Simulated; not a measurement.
# ZrS: response to a stretch of c alone

Aim: apply a stretch of c alone to ZrS from -3 to +3 %, where the rest of the cell is held and the atoms relax, and follow energy, stress and any gap.

The COD entry's cell or inner coordinates are ideal or old and differ from later refinements, so a difference from it is no clean test against experiment.

Program: an electronic-structure code. Level of theory: DFT PBE, scalar-relativistic, plane waves, PAW. These are calculated values, not measurements.

2 further runs of the same task are left out: 2 set aside as unsound or not needed.

### Step 1. The structure to begin with

Symmetry: Fm-3m, No. 225, cubic system. Conventional cell: a = 5.229 Å, b = 5.229 Å, c = 5.229 Å, α = 90.00°, β = 90.00°, γ = 90.00°. Around Zr (site symmetry m-3m) lie 6 S at 2.61 Å. S (site symmetry m-3m) is surrounded by 6 Zr at 2.61 Å.

Coordinates:

```cif
data_structure
_symmetry_space_group_name_H-M 'Fm-3m'
_symmetry_Int_Tables_number 225
_cell_length_a 5.2285
_cell_length_b 5.2285
_cell_length_c 5.2285
_cell_angle_alpha 90.000
_cell_angle_beta 90.000
_cell_angle_gamma 90.000
_cell_volume 142.93
loop_
_atom_site_label
_atom_site_type_symbol
_atom_site_symmetry_multiplicity
_atom_site_Wyckoff_symbol
_atom_site_fract_x
_atom_site_fract_y
_atom_site_fract_z
_atom_site_occupancy
Zr1 Zr 4 a 0.00000 0.00000 0.00000 1
S1 S 4 b 0.00000 0.50000 0.00000 1
```

The unstrained cell comes from an earlier run at this level (4 atoms, E(σ→0) -10177.3654 eV, gap none (metal)).

### Step 2. At -1.0 %

input.yaml reads:

```yaml
crystal:
  lattice:
    - [2.6142601, 2.6142601, 0.0]
    - [-2.6142601, 2.6142601, 0.0]
    - [0.0, 0.0, 5.1762349979]
  atoms:
    - { symbol: Zr, position: [0.0, 0.0, 0.0] }
    - { symbol: Zr, position: [0.5, 0.5, 0.5] }
    - { symbol: S, position: [0.5, 0.5, 0.0] }
    - { symbol: S, position: [0.0, 0.0, 0.5] }
basis:
  ecutwfc: 420
kpoints:
  mp_grid: { grid: [12, 12, 8] }
hamiltonian:
  xc: pbe
scf:
  occupations: { method: gaussian, width: 0.1 }
output:
  forces: true
  stress: true
  eigenvalues: true
```

The run is started by

```
$ dft run input.yaml --threads 1 --pin off --max-ram 1331MiB --backend cpu --events-out ev --progress --plain --runs-dir out
```

The program printed, shortened:

```text
Warning: RAYON_NUM_THREADS=1 ignored (pool sized by the plan → 1); use --threads N
[...]
Pseudopotentials: kind: paw
Pseudopotential: Zr, paw, valence charge 12, recommended cutoff 420 eV (normal), Zr.paw
Pseudopotential: S, paw, valence charge 6, recommended cutoff 420 eV (normal), S.paw
Functional definition: PBE
[...]
Crystal: 4 atoms, lattice volume = 70.752 Å³
Basis set: ecut = 420 eV, 1401 PW (Γ), exchange–correlation on 50×50×72 points (8 copies of the dense FFT grid, shifted against one another)
Bands: 22, of which v1, the nominal top of the filled ones, is band 18 counted from 1 (17 counted from 0)
Symmetry: 32 space group operations
Space group: I4/mmm (ITA 139), of the structure as read, at distance tolerance 4.1e-5 Å
k-points: 140 of 1152
[...]
SCF iter   1: F=—  HF=-10177.370685 eV  |F-HF|=—  |Δ(HF+E_count)|=         —  Δρ=1.77e-3  dr2=1.66e-3  ethr=1.77e-3  ⟨swp⟩=5.2  Hψ=29721  notcnv=0
[...]
SCF iter   6: F=-10177.367364 eV  HF=-10177.367364 eV  |F-HF|=1.30e-9  |Δ(HF+E_count)|=   3.07e-8  Δρ=1.65e-6  dr2=1.20e-9  ethr=1.42e-10  ⟨swp⟩=4.9  Hψ=13360  notcnv=0
[...]
SCF converged after 6 iterations
Free energy (F): -10177.367364 eV
[...]
E sigma→0 (E₀):  -10177.360191 eV
Entropy (-TS):   -0.014347 eV (-3.587 meV/atom)
Fermi energy:    14.989579 eV
[...]
--- Forces (eV/Å), atoms counted from 1 ---
  atom   1  Zr     0.00000000    -0.00000000     0.00000000
  atom   2  Zr     0.00000000    -0.00000000    -0.00000000
  atom   3  S      0.00000000    -0.00000000    -0.00000000
  atom   4  S      0.00000000    -0.00000000    -0.00000000
[...]
--- Stress (GPa, compression-positive) ---
        0.570031      -0.000000       0.000000
       -0.000000       0.570031       0.000000
        0.000000       0.000000       2.866957
  P = ⅓ Tr σ = 1.3357 GPa (13.357 kbar)
--- Band table (eV; the first three rows and the last of 140) ---
  k-point 0: bands = ["-34.9762", "-34.9373", "-13.2471", "-13.0624", "-13.0624", "-12.9520", "-12.9419", "-12.9419", "-0.9917", "-0.1241", "8.7121", "10.4434", "10.4434", "11.4097", "11.4097", "11.4366", "11.4585", "13.5480", "13.5480", "13.6555", "14.2571", "14.2883", "15.5245", [...]
[...]
```

It took 16 s on 1 thread of an x86-64 CPU, shared host; peak memory 0.51 GiB.

The cell is held at each strain. Atoms start from the nearest strain of the same sign that is done. Symmetry fixes all atoms here, so a single point is enough.

### Step 3. The cell strained by +1.0 %

input.yaml, as its differences from that of step 2:

```diff
@@ -4,3 +4,3 @@
     - [-2.6142601, 2.6142601, 0.0]
-    - [0.0, 0.0, 5.1762349979]
+    - [0.0, 0.0, 5.2808054019]
   atoms:
```

The run is started by

```
$ dft run input.yaml --threads 1 --pin off --max-ram 1331MiB --backend cpu --events-out ev --progress --plain --runs-dir out
```

The program printed, shortened:

```text
Warning: RAYON_NUM_THREADS=1 ignored (pool sized by the plan → 1); use --threads N
[...]
Pseudopotentials: kind: paw
Pseudopotential: Zr, paw, valence charge 12, recommended cutoff 420 eV (normal), Zr.paw
Pseudopotential: S, paw, valence charge 6, recommended cutoff 420 eV (normal), S.paw
Functional definition: PBE
[...]
Crystal: 4 atoms, lattice volume = 72.182 Å³
Basis set: ecut = 420 eV, 1417 PW (Γ), exchange–correlation on 50×50×72 points (8 copies of the dense FFT grid, shifted against one another)
Bands: 22, of which v1, the nominal top of the filled ones, is band 18 counted from 1 (17 counted from 0)
Symmetry: 32 space group operations
Space group: I4/mmm (ITA 139), of the structure as read, at distance tolerance 4.2e-5 Å
k-points: 140 of 1152
[...]
SCF iter   1: F=—  HF=-10177.368402 eV  |F-HF|=—  |Δ(HF+E_count)|=         —  Δρ=1.79e-3  dr2=1.64e-3  ethr=1.77e-3  ⟨swp⟩=5.2  Hψ=29367  notcnv=0
[...]
SCF iter   6: F=-10177.364876 eV  HF=-10177.364876 eV  |F-HF|=1.15e-9  |Δ(HF+E_count)|=   2.85e-8  Δρ=1.52e-6  dr2=1.04e-9  ethr=1.34e-10  ⟨swp⟩=5.0  Hψ=13243  notcnv=0
[...]
SCF converged after 6 iterations
Free energy (F): -10177.364876 eV
[...]
E sigma→0 (E₀):  -10177.357673 eV
Entropy (-TS):   -0.014407 eV (-3.602 meV/atom)
Fermi energy:    14.658816 eV
[...]
--- Forces (eV/Å), atoms counted from 1 ---
  atom   1  Zr     0.00000000     0.00000000     0.00000000
  atom   2  Zr     0.00000000    -0.00000000     0.00000000
  atom   3  S      0.00000000     0.00000000     0.00000000
  atom   4  S     -0.00000000    -0.00000000     0.00000000
[...]
--- Stress (GPa, compression-positive) ---
       -0.457266      -0.000000       0.000000
        0.000000      -0.457266       0.000000
        0.000000       0.000000      -3.054324
  P = ⅓ Tr σ = -1.3230 GPa (-13.230 kbar)
--- Band table (eV; the first three rows and the last of 140) ---
[... band rows left out ...]
[...]
```

Wall time 16 s (1 thread of an x86-64 CPU, shared host); peak memory 0.51 GiB.

### Step 4. The cell strained by -2.0 %

input.yaml, as its differences from that of step 3:

```diff
@@ -4,3 +4,3 @@
     - [-2.6142601, 2.6142601, 0.0]
-    - [0.0, 0.0, 5.2808054019]
+    - [0.0, 0.0, 5.1239497959]
   atoms:
```

The run is started by

```
$ dft run input.yaml --threads 1 --pin off --max-ram 1331MiB --backend cpu --events-out ev --progress --plain --runs-dir out
```

The program printed, shortened:

```text
Warning: RAYON_NUM_THREADS=1 ignored (pool sized by the plan → 1); use --threads N
[...]
Pseudopotentials: kind: paw
Pseudopotential: Zr, paw, valence charge 12, recommended cutoff 420 eV (normal), Zr.paw
Pseudopotential: S, paw, valence charge 6, recommended cutoff 420 eV (normal), S.paw
Functional definition: PBE
[...]
Crystal: 4 atoms, lattice volume = 70.038 Å³
Basis set: ecut = 420 eV, 1369 PW (Γ), exchange–correlation on 50×50×72 points (8 copies of the dense FFT grid, shifted against one another)
Bands: 22, of which v1, the nominal top of the filled ones, is band 18 counted from 1 (17 counted from 0)
Symmetry: 32 space group operations
Space group: I4/mmm (ITA 139), of the structure as read, at distance tolerance 4.1e-5 Å
k-points: 140 of 1152
[...]
SCF iter   1: F=—  HF=-10177.349600 eV  |F-HF|=—  |Δ(HF+E_count)|=         —  Δρ=1.82e-3  dr2=1.84e-3  ethr=1.77e-3  ⟨swp⟩=5.2  Hψ=29844  notcnv=0
[...]
SCF iter   6: F=-10177.346152 eV  HF=-10177.346152 eV  |F-HF|=1.30e-9  |Δ(HF+E_count)|=   2.66e-8  Δρ=1.69e-6  dr2=1.21e-9  ethr=1.53e-10  ⟨swp⟩=4.7  Hψ=13305  notcnv=0
[...]
SCF converged after 6 iterations
Free energy (F): -10177.346152 eV
[...]
E sigma→0 (E₀):  -10177.338896 eV
Entropy (-TS):   -0.014512 eV (-3.628 meV/atom)
Fermi energy:    15.150942 eV
[...]
--- Forces (eV/Å), atoms counted from 1 ---
  atom   1  Zr     0.00000000    -0.00000000     0.00000000
  atom   2  Zr     0.00000000    -0.00000000     0.00000000
  atom   3  S      0.00000000    -0.00000000     0.00000000
  atom   4  S      0.00000000    -0.00000000     0.00000000
[...]
--- Stress (GPa, compression-positive) ---
        0.984247       0.000000       0.000000
        0.000000       0.984247       0.000000
        0.000000       0.000000       6.739128
  P = ⅓ Tr σ = 2.9025 GPa (29.025 kbar)
--- Band table (eV; the first three rows and the last of 140) ---
[... band rows left out ...]
[...]
```

It took 15 s on 1 thread of an x86-64 CPU, shared host; peak memory 0.51 GiB.

### Step 5. At +2.0 %

input.yaml, as its differences from that of step 4:

```diff
@@ -4,3 +4,3 @@
     - [-2.6142601, 2.6142601, 0.0]
-    - [0.0, 0.0, 5.1239497959]
+    - [0.0, 0.0, 5.3330906039]
   atoms:
```

The run is started by

```
$ dft run input.yaml --threads 1 --pin off --max-ram 1331MiB --backend cpu --events-out ev --progress --plain --runs-dir out
```

The program printed, shortened:

```text
Warning: RAYON_NUM_THREADS=1 ignored (pool sized by the plan → 1); use --threads N
[...]
Pseudopotentials: kind: paw
Pseudopotential: Zr, paw, valence charge 12, recommended cutoff 420 eV (normal), Zr.paw
Pseudopotential: S, paw, valence charge 6, recommended cutoff 420 eV (normal), S.paw
Functional definition: PBE
[...]
Crystal: 4 atoms, lattice volume = 72.896 Å³
Basis set: ecut = 420 eV, 1433 PW (Γ), exchange–correlation on 50×50×72 points (8 copies of the dense FFT grid, shifted against one another)
Bands: 22, of which v1, the nominal top of the filled ones, is band 18 counted from 1 (17 counted from 0)
Symmetry: 32 space group operations
Space group: I4/mmm (ITA 139), of the structure as read, at distance tolerance 4.2e-5 Å
k-points: 140 of 1152
[...]
SCF iter   1: F=—  HF=-10177.348764 eV  |F-HF|=—  |Δ(HF+E_count)|=         —  Δρ=1.86e-3  dr2=1.79e-3  ethr=1.77e-3  ⟨swp⟩=5.2  Hψ=29518  notcnv=0
[...]
SCF iter   6: F=-10177.345897 eV  HF=-10177.345897 eV  |F-HF|=1.05e-9  |Δ(HF+E_count)|=   2.78e-8  Δρ=1.41e-6  dr2=8.64e-10  ethr=1.21e-10  ⟨swp⟩=5.1  Hψ=13155  notcnv=0
[...]
SCF converged after 6 iterations
Free energy (F): -10177.345897 eV
[...]
E sigma→0 (E₀):  -10177.339101 eV
Entropy (-TS):   -0.013591 eV (-3.398 meV/atom)
Fermi energy:    14.489951 eV
[...]
--- Forces (eV/Å), atoms counted from 1 ---
  atom   1  Zr     0.00000000     0.00000000     0.00000000
  atom   2  Zr    -0.00000000     0.00000000    -0.00000000
  atom   3  S      0.00000000     0.00000000     0.00000000
  atom   4  S      0.00000000     0.00000000     0.00000000
[...]
--- Stress (GPa, compression-positive) ---
       -0.968997       0.000000       0.000000
        0.000000      -0.968997       0.000000
        0.000000       0.000000      -5.414873
  P = ⅓ Tr σ = -2.4510 GPa (-24.510 kbar)
--- Band table (eV; the first three rows and the last of 140) ---
[... band rows left out ...]
[...]
```

Wall time 14 s (1 thread of an x86-64 CPU, shared host); peak memory 0.52 GiB.

### Step 6. Strain -3.0 %

input.yaml, as its differences from that of step 5:

```diff
@@ -4,3 +4,3 @@
     - [-2.6142601, 2.6142601, 0.0]
-    - [0.0, 0.0, 5.3330906039]
+    - [0.0, 0.0, 5.0716645939]
   atoms:
```

The run is started by

```
$ dft run input.yaml --threads 1 --pin off --max-ram 1331MiB --backend cpu --events-out ev --progress --plain --runs-dir out
```

The program printed, shortened:

```text
Warning: RAYON_NUM_THREADS=1 ignored (pool sized by the plan → 1); use --threads N
[...]
Pseudopotentials: kind: paw
Pseudopotential: Zr, paw, valence charge 12, recommended cutoff 420 eV (normal), Zr.paw
Pseudopotential: S, paw, valence charge 6, recommended cutoff 420 eV (normal), S.paw
Functional definition: PBE
[...]
Crystal: 4 atoms, lattice volume = 69.323 Å³
Basis set: ecut = 420 eV, 1345 PW (Γ), exchange–correlation on 50×50×72 points (8 copies of the dense FFT grid, shifted against one another)
Bands: 22, of which v1, the nominal top of the filled ones, is band 18 counted from 1 (17 counted from 0)
Symmetry: 32 space group operations
Space group: I4/mmm (ITA 139), of the structure as read, at distance tolerance 4.1e-5 Å
k-points: 140 of 1152
[...]
SCF iter   1: F=—  HF=-10177.310243 eV  |F-HF|=—  |Δ(HF+E_count)|=         —  Δρ=1.88e-3  dr2=2.04e-3  ethr=1.77e-3  ⟨swp⟩=5.3  Hψ=29933  notcnv=0
[...]
SCF iter   6: F=-10177.306431 eV  HF=-10177.306431 eV  |F-HF|=1.40e-9  |Δ(HF+E_count)|=   2.34e-8  Δρ=1.85e-6  dr2=1.45e-9  ethr=1.92e-10  ⟨swp⟩=4.9  Hψ=13960  notcnv=0
[...]
SCF converged after 6 iterations
Free energy (F): -10177.306431 eV
[...]
E sigma→0 (E₀):  -10177.299071 eV
Entropy (-TS):   -0.014721 eV (-3.680 meV/atom)
Fermi energy:    15.314290 eV
[...]
--- Forces (eV/Å), atoms counted from 1 ---
  atom   1  Zr    -0.00000000     0.00000000     0.00000000
  atom   2  Zr     0.00000000    -0.00000000     0.00000000
  atom   3  S      0.00000000    -0.00000000     0.00000000
  atom   4  S      0.00000000    -0.00000000     0.00000000
[...]
--- Stress (GPa, compression-positive) ---
        1.392167       0.000000       0.000000
        0.000000       1.392167       0.000000
        0.000000       0.000000      11.163050
  P = ⅓ Tr σ = 4.6491 GPa (46.491 kbar)
--- Band table (eV; the first three rows and the last of 140) ---
[... band rows left out ...]
[...]
```

It took 16 s on 1 thread of an x86-64 CPU, shared host; peak memory 0.5 GiB.

### Step 7. The cell strained by +3.0 %

input.yaml, as its differences from that of step 6:

```diff
@@ -4,3 +4,3 @@
     - [-2.6142601, 2.6142601, 0.0]
-    - [0.0, 0.0, 5.0716645939]
+    - [0.0, 0.0, 5.3853758059]
   atoms:
```

The run is started by

```
$ dft run input.yaml --threads 1 --pin off --max-ram 1331MiB --backend cpu --events-out ev --progress --plain --runs-dir out
```

The program printed, shortened:

```text
Warning: RAYON_NUM_THREADS=1 ignored (pool sized by the plan → 1); use --threads N
[...]
Pseudopotentials: kind: paw
Pseudopotential: Zr, paw, valence charge 12, recommended cutoff 420 eV (normal), Zr.paw
Pseudopotential: S, paw, valence charge 6, recommended cutoff 420 eV (normal), S.paw
Functional definition: PBE
[...]
Crystal: 4 atoms, lattice volume = 73.611 Å³
Basis set: ecut = 420 eV, 1441 PW (Γ), exchange–correlation on 50×50×72 points (8 copies of the dense FFT grid, shifted against one another)
Bands: 22, of which v1, the nominal top of the filled ones, is band 18 counted from 1 (17 counted from 0)
Symmetry: 32 space group operations
Space group: I4/mmm (ITA 139), of the structure as read, at distance tolerance 4.2e-5 Å
k-points: 140 of 1152
[...]
SCF iter   1: F=—  HF=-10177.320302 eV  |F-HF|=—  |Δ(HF+E_count)|=         —  Δρ=1.90e-3  dr2=1.84e-3  ethr=1.77e-3  ⟨swp⟩=5.2  Hψ=29256  notcnv=0
[...]
SCF iter   6: F=-10177.316905 eV  HF=-10177.316905 eV  |F-HF|=1.16e-9  |Δ(HF+E_count)|=   3.07e-8  Δρ=1.50e-6  dr2=1.04e-9  ethr=1.21e-10  ⟨swp⟩=4.8  Hψ=12651  notcnv=0
[...]
SCF converged after 6 iterations
Free energy (F): -10177.316905 eV
[...]
E sigma→0 (E₀):  -10177.310404 eV
Entropy (-TS):   -0.013003 eV (-3.251 meV/atom)
Fermi energy:    14.322533 eV
[...]
--- Forces (eV/Å), atoms counted from 1 ---
  atom   1  Zr     0.00000000    -0.00000000     0.00000000
  atom   2  Zr    -0.00000000     0.00000000    -0.00000000
  atom   3  S     -0.00000000    -0.00000000     0.00000000
  atom   4  S      0.00000000    -0.00000000     0.00000000
[...]
--- Stress (GPa, compression-positive) ---
       -1.415333       0.000000       0.000000
        0.000000      -1.415333       0.000000
        0.000000       0.000000      -7.545690
  P = ⅓ Tr σ = -3.4588 GPa (-34.588 kbar)
--- Band table (eV; the first three rows and the last of 140) ---
[... band rows left out ...]
[...]
```

It took 16 s on 1 thread of an x86-64 CPU, shared host; peak memory 0.51 GiB.

### Step 8. Energy and stress against strain (a metal throughout)

| strain (%) | ΔE (meV/atom) | a (Å) | b (Å) | c (Å) | σxx | σyy | σzz |
| --- | --- | --- | --- | --- | --- | --- | --- |
| -3.0 | 16.6 | 3.697 | 3.697 | 5.072 | 1.39 | 1.39 | 11.16 |
| -2.0 | 6.6 | 3.697 | 3.697 | 5.124 | 0.98 | 0.98 | 6.74 |
| -1.0 | 1.3 | 3.697 | 3.697 | 5.176 | 0.57 | 0.57 | 2.87 |
| +0.0 | 0.0 | 3.697 | 3.697 | 5.229 | 0.09 | 0.09 | -0.37 |
| +1.0 | 1.9 | 3.697 | 3.697 | 5.281 | -0.46 | -0.46 | -3.05 |
| +2.0 | 6.6 | 3.697 | 3.697 | 5.333 | -0.97 | -0.97 | -5.41 |
| +3.0 | 13.7 | 3.697 | 3.697 | 5.385 | -1.42 | -1.42 | -7.55 |

ΔE is over the unstrained cell. Stress in GPa, positive in compression, on the Cartesian axes of the input. 

### Step 9. Summary of results

| quantity | value |
| --- | --- |
| largest energy cost | 16.6 meV/atom at -3.0 % |
| (1/V) d²E/dε² at zero strain, cubic fit | 303 GPa |

What this shows: The curvature of the energy, 303 GPa, is the elastic constant along c at held a and b. Compression by 3 % costs 16.6 meV/atom and stretching 13.7. On this cell's mesh the unstrained reference holds a stress of up to 0.37 GPa.

Hardware used for the timed runs behind this: one thread of Arm Neoverse V1 (where recorded). Some machines were shared with other jobs. The program was a development build.
